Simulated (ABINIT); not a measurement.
Here is an ABINIT 10.8.3 (patched build) calculation.

run.abi

```
ndtset 7
getwfk -1
scalecart1 3*0.9795861087
scalecart2 3*0.9864848297
scalecart3 3*0.9932883884
scalecart4 3*1.0000000000
scalecart5 3*1.0066227096
scalecart6 3*1.0131594038
scalecart7 3*1.0196128224

pp_dirpath "./"
pseudos "Sn.GGA_PBE-JTH.xml, As.GGA_PBE-JTH.xml"

acell 3*1.0
rprim
     0.0000000000     5.3677670570     5.3677670570
     5.3677670570     0.0000000000     5.3677670570
     5.3677670570     5.3677670570     0.0000000000
ntypat 2
znucl 50 33
natom 2
typat 1 2
xred
     0.0000000000     0.0000000000     0.0000000000
     0.5000000000     0.5000000000     0.5000000000

ecut 22.0
pawecutdg 44.0

kptopt 1
ngkpt 8 8 8
nshiftk 1
shiftk 0.0 0.0 0.0

ixc -106132

nband 19
occopt 3
tsmear 0.05 eV

nstep 100
tolvrs 1.0e-9

iomode 3
prtwf 1
prtden 0
prteig 0
prtebands 0
```

Potentials or basis: JTH PAW PBE v2.0.

The run is started by

```sh
$ abinit run.abi > log 2>&1
```

Q: Predict the equilibrium volume.

A: 24.84 Å³/atom (rough: see the caveat).

Q: Estimate the bulk modulus.

A: 60 GPa (rough).

Energy against volume, from the lowest point:
| volume (Å³/atom) | energy (meV/atom) |
| --- | --- |
| 21.543 | 103.88 |
| 22.002 | 73.46 |
| 22.460 | 49.05 |
| 22.918 | 29.97 |
| 23.377 | 15.73 |
| 23.835 | 5.87 |
| 24.294 | 0.00 |

Caveat: pressures at fixed basis lie under the slope of the energies; the minimum lies near or beyond the end of the volumes run; the PAW data sets were made with another functional, which shifts forces and pressure a little.

The BP86 equation of state behind this (2 atoms in its input) took 3.1 min on one thread of Arm Neoverse V1. The host was shared with other jobs, which can slow a run.
